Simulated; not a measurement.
Crystal: TlCl.

```
CELL_PARAMETERS angstrom
3.83400 0.00000 0.00000
0.00000 3.83400 0.00000
0.00000 0.00000 3.83400
ATOMIC_POSITIONS crystal
Tl 0.00000 0.00000 0.00000
Cl 0.50000 0.50000 0.50000
```

Base run:

* Program: an electronic-structure code
* Functional: HSE06
* Potentials or basis: built-in PAW
* Cutoff: 420 eV (not typed: the program's choice for these potentials)
* k mesh: 4 × 4 × 4
* Occupations: fermi-dirac, width 0.05 eV
* Spin: no spin polarisation

Its results: band gap on the k mesh 2.84 eV, direct; pressure 1.0 GPa.

Task: The run is repeated on the same cell with these changes: functional from HSE06 to B3LYP. What comes out?

Result: Band gap on the k mesh 3.34 eV, direct; pressure 2.9 GPa.

Caveats: spin-orbit coupling is left out, which as a rule narrows the gap of such compounds by several tenths of an eV; the PAW data sets come from PBE, with cores solved anew for the run's functional, which leaves a small shift of forces and pressure; the thresholds are loose for stress.

Wall time of the runs with 2 atoms in the input: B3LYP band structure, 2.4 min; HSE06 band structure, 2.7 min. They ran on 2 threads of Intel Xeon at 2.5 GHz (Skylake/Cascade Lake). The times give a sense of scale, and aren't a controlled comparison. The hosts were shared, so the times are rough. The program was a development build.
